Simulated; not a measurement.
What strain does to KO₃I (R3m)

A 5-atom cell of KO₃I started from a crystallographic database, relaxed with r2SCAN in a plane-wave code. The symmetry is R3m (No. 160, trigonal); conventional cell a = 6.239 Å, c = 7.950 Å, 17.87 Å³ an atom. K has 9 O at 2.94–3.17 Å; I has 3 O at 1.82 Å; O has 1 I at 1.82 Å and 3 K at 2.94–3.17 Å.

The axes x, y and z are those of this cell:
```
CELL_PARAMETERS angstrom
3.11966 1.80113 2.65007
-3.11966 1.80113 2.65007
0.00000 -3.60227 2.65007
ATOMIC_POSITIONS crystal
K 0.00236 0.00236 0.00236
I 0.50663 0.50663 0.50663
O 0.54703 0.10185 0.54703
O 0.54703 0.54703 0.10185
O 0.10185 0.54703 0.54703
```

Unstrained: With PBE the gap is 2.600 eV and direct, at T. r2SCAN gives a direct gap of 2.930 eV at T. The HSE06 gap is direct at T: 3.641 eV. Meshes: PBE 6×6×6, r2SCAN 6×6×6, HSE06 4×4×4. Strains are changes of length per length. After each strain the atoms were relaxed again with r2SCAN in this cell and within any symmetry left, so distortions that break it or need a larger cell weren't tested; points keep the names that they have in the unstrained zone. Calculated for a static, non-magnetic cell.

Changes of the least gap in eV (an overlap counts as a negative gap):
```tsv
strain	volume change (%)	space group	PBE	r2SCAN	HSE06	energy rise, r2SCAN (meV/atom)
uniaxial +4.46 % along y	+4.5	Cm	+0.296	+0.312	+0.339	4.9
epitaxial +1.88 % in the xy plane, free normal strain -2.36 %	+1.3	R3m	+0.242	+0.253	+0.266	1.8
uniaxial +4.74 % along z	+4.7	R3m	+0.106	+0.112	+0.139	2.9
```

Uniaxial +4.46 % along y, other directions held. HSE06: the gap goes from 3.641 to 3.980 eV (+0.339 eV). Stress change with r2SCAN, compression positive: xx -0.84, yy -1.78, zz -0.64, yz +0.28 GPa.

Epitaxial +1.88 % in the xy plane, free normal strain -2.36 %. HSE06: the gap goes from 3.641 to 3.906 eV (+0.266 eV). Stress change with r2SCAN, compression positive: xx -0.86, yy -0.86, zz -0.01 GPa.

Uniaxial +4.74 % along z, other directions held. HSE06: the gap goes from 3.641 to 3.779 eV (+0.139 eV). Stress change with r2SCAN, compression positive: xx -0.70, yy -0.70, zz -1.05 GPa.

Spin-orbit coupling is left out, which matters wherever the heavy atoms make up the band edges.

The meshes of the hybrids are coarse, so their gaps aren't converged to the digits shown.

Wall times with 5 atoms in the input: PBE single point (4 runs), 4.5 to 11 s each; r2SCAN single point (4 runs), 12 to 25 s each; HSE06 single point (4 runs), 89 s to 2.1 min each. They ran on 4 threads of Arm Neoverse N1. Launch command: `dft run input.yaml --threads 4 --pin off --max-ram 4608MiB --backend cpu --events-out ev --progress --plain --runs-dir out`. This isn't a like-for-like benchmark. The hosts were shared, so the times are rough. The program was a development build.
